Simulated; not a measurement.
# NaFeO2 (R-3m): notebook

Runs on NaFeO2. Level: PBE. Tasks: single point.

Program: an electronic-structure code. These are calculated values, not measurements. Logs are shortened: lines on timing, memory, paths and dates and some standing lists are left out, and cuts for length are marked.

## Step 1: The crystal as given

Symmetry: R-3m, No. 166, trigonal system. Conventional cell: a = 3.018 Å, b = 3.018 Å, c = 16.011 Å, α = 90.00°, β = 90.00°, γ = 120.00°. Fe (site symmetry -3m) has 6 O at 2.06 Å as nearest neighbours. Around Na (site symmetry -3m) lie 6 O at 2.35 Å. O (site symmetry 3m) is surrounded by 3 Fe at 2.06 Å and 3 Na at 2.35 Å.

The cell is a database's computed one.

## Step 2: Single point, PBE, collinear spin, ferromagnetic start

Input file input.yaml:

```yaml
crystal:
  lattice:
    - [1.5090029946, 0.8712232851, 5.337054717]
    - [-1.5090029946, 0.8712232851, 5.337054717]
    - [0.0, -1.7424465703, 5.337054717]
  atoms:
    - { symbol: Fe, position: [0.5, 0.5, 0.5], spin: 3.0 }
    - { symbol: Na, position: [0.0, 0.0, 0.0] }
    - { symbol: O, position: [0.23486116, 0.23486116, 0.23486116] }
    - { symbol: O, position: [0.76513884, 0.76513884, 0.76513884] }
hamiltonian:
  xc: pbe
  pseudopotentials: { kind: paw }
magnetization:
  spin_polarized: true
kpoints:
  mp_grid: { grid: [10, 10, 10] }
scf:
  occupations: { method: gaussian, width: 0.014 }
output:
  forces: true
  stress: true
  eigenvalues: true
```

Potentials or basis: built-in PAW.

On the command line:

```console
dft run input.yaml --threads 2 --pin off --max-ram 5632MiB --backend cpu --events-out ev --progress --plain --runs-dir out
```

The program printed:

```text
Warning: RAYON_NUM_THREADS=2 ignored (pool sized by the plan → 2); use --threads N
basis.fft_grid_basis auto: the FFT boxes are laid along the combinations [[1, 0, -1], [0, 1, -1], [0, 0, 1]] of the cell's own vectors, 3.018, 3.018 and 5.614 Å long. The dense box has 24×24×40 points. Along the cell's own vectors, as sized, it would have 40×40×40, 2.78 times as many. Of the 12 symmetry operations that the crystal satisfies within crystal.symmetry.tolerance (time reversal apart; of a slab, those that keep its plane) the dense box along the cell's own vectors carries 12, and the one as laid loses 8 of those. basis.fft_grid_basis: typed keeps the cell's own vectors: state it where this run's energies or levels are differenced outside the engine with another run's, or held beside a run that keeps those vectors.
Engine: dft, x86_64-unknown-linux-gnu
Pseudopotentials: kind: paw
Pseudopotential: Fe, paw, valence charge 16, recommended cutoff 420 eV (normal), Fe.paw
Pseudopotential: Na, paw, valence charge 9, recommended cutoff 420 eV (normal), Na.paw
Pseudopotential: O, paw, valence charge 6, recommended cutoff 420 eV (normal), O.paw
Functional definition: PBE
  parameter kappa = 0.804
  parameter beta = 0.06672455060314922
  exchange = pbe_x(kappa = kappa, mu = beta*pi^2/3)
  correlation = pbe_c(beta = beta)
Crystal: 4 atoms, lattice volume = 42.099 Å³
Basis set: ecut = 420 eV, 809 PW (Γ), FFT grids on a1−a3, a2−a3, a3, exchange–correlation on 48×48×80 points (8 copies of the dense FFT grid, shifted against one another)
Bands: 24, of which v1, the nominal top of the filled ones, is band 19 counted from 1 (18 counted from 0)
Symmetry: 12 space group operations
Space group: R-3m (ITA 166), of the structure as read, at distance tolerance 3.5e-5 Å
Magnetic group: BNS 166.97 (UNI 1327), of the structure as read, at distance tolerance 3.5e-5 Å
k-points: 116 of 1000
Non-local potential: Fe, projectors of the file, l = 0: 3, l = 1: 2, l = 2: 3, l = 3: 1
Non-local potential: Na, projectors of the file, l = 0: 3, l = 1: 2, l = 2: 1
Non-local potential: O, projectors of the file, l = 0: 2, l = 1: 2, l = 2: 1
PAW form: soft (Blöchl's): semilocal exchange-correlation on the pseudo side does not see the compensation charge
PAW one-centre angular grid: Fe, 590 points (default); XC on 64 Gauss nodes
PAW one-centre angular grid: Na, 110 points (default); XC on 64 Gauss nodes
PAW one-centre angular grid: O, 110 points (default); XC on 64 Gauss nodes
Initial density: superposition of atomic densities (chi_scale 0.1, normalization cell, long waves kept (reshape's long-wave potential 0.11 eV rms))
Starting moments: Σ|m| = 3 μB on 1 of 4 sites
Initial wavefunctions: pseudopotential atomic-orbital guess
Functional: x = pbe(κ = 0.804, μ = 0.2195149727645171), c = pbe(β = 0.06672455060314922)
SCF iter   1: F=—  HF=-7102.571104 eV  |F-HF|=—  |Δ(HF+E_count)|=         —  Δρ=8.30e-2 (↑8.30e-2 ↓4.92e-2)  dr2=3.61e0  dr2_m=6.58e-1  M=3.453 μB ∫|m|=3.454 μB  β_m=0.30  ethr=3.10e-3  ⟨swp⟩=5.0  Hψ=21427  notcnv=0
Mixer restart at iter 1: flushing history
preconditioner: auto → Kerker (q_TF=auto, 2.670 Å⁻¹)  [metal: Δε(μ)=0.001 eV  Ē_g=15.571 eV  σ=0.014 eV  W_gap=0.04  n_scr=16 (ndim 8)  ℏωp=29.7 eV  f_vac=0.000  D(μ)=4.14/eV (n_scr^D=48)]
spin=Collinear: Kerker preconditioning applied to the charge; magnetization (m = ρ↑ − ρ↓) channel mixes plain (no charge-response kernel on spin).
[... 13 lines left out ...]
SCF iter  14: F=—  HF=-7102.195172 eV  |F-HF|=—  |Δ(HF+E_count)|=   1.01e-7  Δρ=3.28e-6 (↑1.95e-6 ↓3.28e-6)  dr2=9.00e-9  dr2_m=5.46e-10  M=4.911 μB ∫|m|=4.916 μB  β_m=0.99  ethr=2.70e-10  ⟨swp⟩=2.0  Hψ=8924  notcnv=0  defer=326
SCF iter  15: F=-7102.195172 eV  HF=-7102.195172 eV  |F-HF|=2.39e-9  |Δ(HF+E_count)|=   7.70e-9  Δρ=2.89e-6 (↑5.88e-7 ↓2.89e-6)  dr2=3.12e-9  dr2_m=9.89e-10  M=4.911 μB ∫|m|=4.916 μB  ethr=2.43e-11  ⟨swp⟩=4.8  Hψ=18980  notcnv=0
SCF 1 converged in 15 iterations: F = -7102.195172 eV  dr2 = 3.12e-9
SCF converged after 15 iterations
Magnetization: 4.9111 μB (20.9555 up, 16.0445 down)
Absolute magnetization: 4.9164 μB (∫|ρ↑−ρ↓|, with the PAW one-centre terms)
Spin contamination: 0.0079 ħ² per cell (⟨S²⟩ above its minimum at these occupations)
Per-site moments (μB) at R_I (Å): [(3.788561447386244, 0.848217481533292), (0.009427189895816026, 0.969327456083251), (0.3681202867065886, 0.8482174815332924), (0.36812028670658886, 0.848217481533292)]
Free energy (F): -7102.195172 eV
Harris-Foulkes:  -7102.195172 eV  (|F-HF|=2.39e-9)
Internal energy: -7102.195054 eV  (E = F + TS)
E sigma→0 (E₀):  -7102.195113 eV
Entropy (-TS):   -0.000118 eV (-0.030 meV/atom)
Fermi energy:    9.591161 eV
--- Per-component energies (eV) ---
  E_band       = -517.482934
  E_kinetic    = 808.690072
  E_local      = -4496.145195  (includes V_loc(G=0)·N_el)
  E_nonlocal   = 438.497567
  E_hartree    = 1764.074488
  E_xc         = -302.450489
  E_vxc        = -387.518680  (∫ρ·V_xc dr)
  E_paw        = -1946.368479  (= ΣΔE_a)
  E_vpaw       = -409.158889  (= ΣTr[D̂ρ^β])
  E_aug_tail   = 0.005455  (compensation charges beyond the density's cutoff)
  E_ewald      = -3368.498473
  E_smearing   = -0.000118  (= −TS)
  E_closure    = 0.000000  (closes the sum)
  Σ components = -7102.195172   (vs F -7102.195172, Δ=0.00e0)
--- Forces (eV/Å), atoms counted from 1 ---
  atom   1  Fe     0.00000000     0.00000000     0.00000000
  atom   2  Na    -0.00000000     0.00000000    -0.00000000
  atom   3  O      0.00000000    -0.00000000     0.18779628
  atom   4  O      0.00000000     0.00000000    -0.18779628
  max |Σ_I F_I| component: 1.45e-19 eV/Å
--- Stress (GPa, compression-positive) ---
        5.470523       0.000000       0.000000
        0.000000       5.470523      -0.000000
        0.000000      -0.000000       5.603487
  P = ⅓ Tr σ = 5.5148 GPa (55.148 kbar)
--- Band table (eV; the first three rows and the last of 232) ---
  k-point 0 ↑: bands = ["-81.1645", "-47.1581", "-47.1313", "-47.1313", "-41.0267", "-13.0265", "-12.8736", "-12.8736", "-9.5354", "-8.1519", "2.8363", "3.7210", "3.7210", "5.5420", "5.5420", "6.7521", "7.3249", "7.5173", "7.5173", "9.6110", "9.6110", "12.6373", "16.4223", "18.6625"]
  k-point 1 ↑: bands = ["-81.1642", "-47.1575", "-47.1354", "-47.1323", "-41.0246", "-13.0157", "-12.9012", "-12.8783", "-9.4369", "-8.1577", "2.9765", "3.6694", "3.7847", "5.3912", "5.4517", "6.5818", "7.3162", "7.4255", "7.5371", "9.3166", "9.5587", "13.1471", "16.8529", "18.7470"]
  k-point 2 ↑: bands = ["-81.1632", "-47.1560", "-47.1463", "-47.1350", "-41.0189", "-12.9888", "-12.9694", "-12.8908", "-9.1746", "-8.1701", "3.3030", "3.6320", "3.9370", "4.8133", "5.2950", "6.2673", "7.1658", "7.4242", "7.4852", "8.7614", "9.4698", "14.3194", "17.7488", "19.0179"]
  k-point 115 ↓: bands = ["-76.4140", "-42.5309", "-42.4858", "-42.4858", "-41.0181", "-13.0224", "-12.8652", "-12.8652", "-8.6972", "-7.7763", "4.6867", "5.7778", "5.7778", "6.6430", "8.0839", "8.0839", "9.7345", "9.7345", "10.4164", "12.2703", "12.2703", "15.3450", "15.6029", "18.8913"]
```

It took 10 s on 2 threads of Intel Xeon Platinum 8259CL at 2.50GHz (Skylake/Cascade Lake), shared host; peak memory 0.53 GiB.

What came out:

```yaml
Free_energy: -7102.1952 eV
Pressure: 5.5 GPa
Largest_force: 0.188 eV/Å
Band_gap_on_the_k_mesh: none (metal or under the smearing width)
Net_moment: 4.91 μB per cell
Absolute_moment: 4.92 μB per cell
Site_moments: Fe +3.79; Na +0.01; O +0.37 μB
```

Forces in eV/Å, atoms in the order of the input:
```
Fe   0.000  0.000  0.000
Na   0.000  0.000  0.000
O    0.000  0.000  0.188
O    0.000  0.000 -0.188
```

Caveat: the pressure holds a Pulay correction of +0.6 GPa for the finite cutoff; a cell with one magnetic atom can't hold antiferromagnetic order, which such compounds often take; semilocal functionals often make such compounds metallic where correlation or magnetic order opens a gap, which also shifts bond lengths. With open d or f shells a metallic result of PBE can be an artefact of self-interaction; +U or a hybrid may open a gap.

## Step 3: Single point, PBE, collinear spin, ferromagnetic start

Edit input.yaml of step 2 so:

```diff
@@ -18,3 +18,3 @@
 scf:
-  occupations: { method: gaussian, width: 0.014 }
+  occupations: { method: gaussian, width: 0.015 }
 output:
```

Potentials or basis: built-in PAW.

On the command line:

```console
dft run input.yaml --threads 2 --pin off --max-ram 5632MiB --backend cpu --events-out ev --progress --plain --runs-dir out
```

The program printed:

```text
Warning: RAYON_NUM_THREADS=2 ignored (pool sized by the plan → 2); use --threads N
basis.fft_grid_basis auto: the FFT boxes are laid along the combinations [[1, 0, -1], [0, 1, -1], [0, 0, 1]] of the cell's own vectors, 3.018, 3.018 and 5.614 Å long. The dense box has 24×24×40 points. Along the cell's own vectors, as sized, it would have 40×40×40, 2.78 times as many. Of the 12 symmetry operations that the crystal satisfies within crystal.symmetry.tolerance (time reversal apart; of a slab, those that keep its plane) the dense box along the cell's own vectors carries 12, and the one as laid loses 8 of those. basis.fft_grid_basis: typed keeps the cell's own vectors: state it where this run's energies or levels are differenced outside the engine with another run's, or held beside a run that keeps those vectors.
[... 10 set-up lines as earlier in the session ...]
Crystal: 4 atoms, lattice volume = 42.099 Å³
Basis set: ecut = 420 eV, 809 PW (Γ), FFT grids on a1−a3, a2−a3, a3, exchange–correlation on 48×48×80 points (8 copies of the dense FFT grid, shifted against one another)
Bands: 24, of which v1, the nominal top of the filled ones, is band 19 counted from 1 (18 counted from 0)
[... 2 set-up lines as earlier in the session ...]
[... 48 lines left out ...]
  E_nonlocal   = 438.496999
  E_hartree    = 1764.070748
  E_xc         = -302.450683
  E_vxc        = -387.518933  (∫ρ·V_xc dr)
  E_paw        = -1946.368528  (= ΣΔE_a)
  E_vpaw       = -409.159846  (= ΣTr[D̂ρ^β])
  E_aug_tail   = 0.005455  (compensation charges beyond the density's cutoff)
  E_ewald      = -3368.498473
  E_smearing   = -0.000141  (= −TS)
  E_closure    = 0.000000  (closes the sum)
  Σ components = -7102.195181   (vs F -7102.195181, Δ=0.00e0)
--- Forces (eV/Å), atoms counted from 1 ---
  atom   1  Fe     0.00000000     0.00000000     0.00000000
  atom   2  Na    -0.00000000     0.00000000    -0.00000000
  atom   3  O     -0.00000000    -0.00000000     0.18782957
  atom   4  O      0.00000000     0.00000000    -0.18782957
  max |Σ_I F_I| component: 2.78e-17 eV/Å
--- Stress (GPa, compression-positive) ---
        5.471446       0.000000       0.000000
        0.000000       5.471446      -0.000000
        0.000000      -0.000000       5.604101
  P = ⅓ Tr σ = 5.5157 GPa (55.157 kbar)
--- Band table (eV; the first three rows and the last of 232) ---
  k-point 0 ↑: bands = ["-81.1645", "-47.1582", "-47.1313", "-47.1313", "-41.0266", "-13.0264", "-12.8735", "-12.8735", "-9.5354", "-8.1519", "2.8364", "3.7210", "3.7210", "5.5420", "5.5420", "6.7521", "7.3249", "7.5173", "7.5173", "9.6110", "9.6110", "12.6374", "16.4223", "18.6625"]
  k-point 1 ↑: bands = ["-81.1641", "-47.1576", "-47.1354", "-47.1323", "-41.0245", "-13.0156", "-12.9011", "-12.8783", "-9.4369", "-8.1577", "2.9765", "3.6694", "3.7848", "5.3912", "5.4518", "6.5819", "7.3162", "7.4255", "7.5372", "9.3166", "9.5587", "13.1472", "16.8529", "18.7470"]
  k-point 2 ↑: bands = ["-81.1631", "-47.1560", "-47.1462", "-47.1349", "-41.0188", "-12.9887", "-12.9693", "-12.8907", "-9.1746", "-8.1701", "3.3030", "3.6320", "3.9371", "4.8133", "5.2950", "6.2673", "7.1658", "7.4242", "7.4852", "8.7614", "9.4698", "14.3195", "17.7489", "19.0179"]
  k-point 115 ↓: bands = ["-76.4139", "-42.5309", "-42.4857", "-42.4857", "-41.0181", "-13.0223", "-12.8652", "-12.8652", "-8.6971", "-7.7762", "4.6868", "5.7779", "5.7779", "6.6431", "8.0840", "8.0840", "9.7345", "9.7345", "10.4165", "12.2703", "12.2703", "15.3451", "15.6030", "18.8914"]
```

It took 9.7 s on 2 threads of Intel Xeon Platinum 8259CL at 2.50GHz (Skylake/Cascade Lake), shared host; peak memory 0.5 GiB.

Results:

- Free energy: -7102.1952 eV
- Pressure: 5.5 GPa
- Largest force: 0.188 eV/Å
- Band gap on the k mesh: none (metal or under the smearing width)
- Net moment: 4.91 μB per cell
- Absolute moment: 4.92 μB per cell
- Site moments: Fe +3.79; Na +0.01; O +0.37 μB

Forces in eV/Å, atoms in the order of the input:
```
Fe   0.000  0.000  0.000
Na   0.000  0.000  0.000
O    0.000  0.000  0.188
O    0.000  0.000 -0.188
```

Levels at points of the mesh, in eV from the Fermi level:
Spin up:
| k point | band 18 | band 19 | band 20 | band 21 | band 22 | band 23 | band 24 |
| --- | --- | --- | --- | --- | --- | --- | --- |
| (0.00, 0.00, 0.00) | -2.07 | -2.07 | 0.02 | 0.02 | 3.05 | 6.83 | 9.07 |
| (0.00, 0.00, -0.50) | -3.23 | -2.94 | -0.63 | -0.09 | 8.32 | 8.43 | 9.36 |
| (0.00, -0.50, -0.50) | -3.09 | -3.03 | -0.41 | -0.07 | 6.82 | 8.84 | 9.35 |
| (-0.50, -0.50, -0.50) | -2.14 | -2.14 | 0.08 | 0.08 | 5.11 | 5.33 | 8.87 |
Spin down:
```
              k point  band 12  band 13  band 14  band 15  band 16  band 17  band 18  band 19  band 20  band 21
   (0.00, 0.00, 0.00)    -3.84    -3.84    -1.65    -1.44    -1.44     0.14     0.14     0.78     2.63     2.63
  (0.00, 0.00, -0.50)    -4.65    -3.56    -3.56    -2.80    -2.61     0.03     0.78     0.95     2.31     2.61
 (0.00, -0.50, -0.50)    -4.74    -3.56    -3.28    -2.62    -2.49    -0.10     0.78     0.94     2.45     2.63
(-0.50, -0.50, -0.50)    -3.81    -3.81    -2.95    -1.51    -1.51     0.14     0.14     0.83     2.68     2.68
```

Caveat: the pressure holds a Pulay correction of +0.6 GPa for the finite cutoff; a cell with one magnetic atom can't hold antiferromagnetic order, which such compounds often take; semilocal functionals often make such compounds metallic where correlation or magnetic order opens a gap, which also shifts bond lengths. With open d or f shells a metallic result of PBE can be an artefact of self-interaction; +U or a hybrid may open a gap.

[end of part 1 of 2]
